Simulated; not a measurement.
Start of a relaxation, Cu put at a top Ni site (SiNi$_{2}$, P6_3/mmc (No. 194), (0 0 1) face):

```
CELL_PARAMETERS angstrom
3.86846 0.00000 0.00000
-1.93423 3.35019 0.00000
0.00000 0.00000 27.60472
ATOMIC_POSITIONS crystal
Si 0.66667 0.33333 0.30792
Ni 0.33333 0.66667 0.30792
Ni 0.00000 0.00000 0.35245
Si 0.33333 0.66667 0.39698
Ni 0.66667 0.33333 0.39698
Ni 0.00000 0.00000 0.44151
Si 0.66667 0.33333 0.48921
Ni 0.33333 0.66667 0.48499
Ni 0.00000 0.00000 0.52852
Si 0.33333 0.66667 0.59030
Ni 0.66667 0.33333 0.57346
Ni 0.00000 0.00000 0.61437
Cu 0.00000 0.00000 0.70711
```

Level of theory: DFT PBEsol, scalar-relativistic, plane waves, PAW. Cutoff 420 eV; k points 9×9×1 on the computed 13-atom cell (Γ-centred); Gaussian smearing, width 0.10 eV; no spin polarisation. A dipole correction removes the field between periodic images along c.

Atoms 1, 2, 3, 4, 5, 6 (counted from 1) are held. The cell is fixed. Force threshold 0.03 eV/Å.

Task: Where does it end?

Result: The energy falls by 0.230 eV in 8 steps, to:

```yaml
crystal:
  lattice:
    - [3.86846, 0.00000, 0.00000]
    - [-1.93423, 3.35019, 0.00000]
    - [0.00000, 0.00000, 27.60472]
  atoms:
    - { symbol: Si, position: [0.66667, 0.33333, 0.30792] }
    - { symbol: Ni, position: [0.33333, 0.66667, 0.30792] }
    - { symbol: Ni, position: [0.00000, 0.00000, 0.35245] }
    - { symbol: Si, position: [0.33333, 0.66667, 0.39698] }
    - { symbol: Ni, position: [0.66667, 0.33333, 0.39698] }
    - { symbol: Ni, position: [0.00000, 0.00000, 0.44151] }
    - { symbol: Si, position: [0.66667, 0.33333, 0.48902] }
    - { symbol: Ni, position: [0.33333, 0.66667, 0.48449] }
    - { symbol: Ni, position: [0.00000, 0.00000, 0.52838] }
    - { symbol: Si, position: [0.33333, 0.66667, 0.59177] }
    - { symbol: Ni, position: [0.66667, 0.33333, 0.57366] }
    - { symbol: Ni, position: [0.00000, 0.00000, 0.61355] }
    - { symbol: Cu, position: [0.00000, 0.00000, 0.69455] }
```

The end is the local minimum or symmetric point that this start leads to.

Cost: 1 run of about 8.5 core-minutes, on Intel Xeon Platinum 8375C (Ice Lake) (shared hosts).